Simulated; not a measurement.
Crystal: FePbO3.

```
Pb Fe O
1.0
     3.94754    0.00000    0.00000
     0.00000    3.94754    0.00000
     0.00000    0.00000    3.94754
Pb Fe O
1 1 3
Direct
  0.00000 0.00000 0.00000
  0.50000 0.50000 0.50000
  0.00000 0.50000 0.50000
  0.50000 0.00000 0.50000
  0.50000 0.50000 0.00000
```

Measurements of this composition are mostly on another form, of space group No. 63.

Alike in all runs: program unnamed; functional PBEsol; potentials or basis built-in PAW; cutoff 420 eV (not typed: the program's choice for these potentials); k mesh 7 × 7 × 7; occupations fermi-dirac, width 0.05 eV.

The same cell was started in several ways:

```csv
start,free energy over the lowest (meV/atom),net moment (μB),site or absolute moments (μB),gap
"collinear spin, random start of up to 1 μB",0.0,-3.82,Pb -0.03; Fe -2.92; O -0.18,none (metal or under the smearing width)
"collinear spin, ferromagnetic start of up to 4.5 μB",0.0,3.82,Pb +0.03; Fe +2.92; O +0.18,none (metal or under the smearing width)
no spin polarisation,192.8,-,-,none (metal or under the smearing width)
"collinear spin, ferromagnetic start of up to 3 μB",0.0,3.82,Pb +0.03; Fe +2.92; O +0.18,none (metal or under the smearing width)
```

Allowing spin polarisation gains 193 meV/atom. A still lower state may exist.

Caveats: the cell is far from rest, so the order of the states can change on relaxing; semilocal functionals often make such compounds metallic where correlation or magnetic order opens a gap, which also shifts bond lengths; a cell with one magnetic atom can't hold antiferromagnetic order, which such compounds often take (some runs).

Time and hardware: 4 timed runs behind this (PBEsol single point; inputs of 5 atoms) took 0.93 to 3.2 s of wall time each, on 2 threads of AMD EPYC 7R13 (Zen 3). Launch command: `dft run input.yaml --threads 2 --pin off --max-ram 5632MiB --backend cpu --events-out ev --progress --plain --runs-dir out`. The hosts were shared, so the times are rough. The program was a development build.
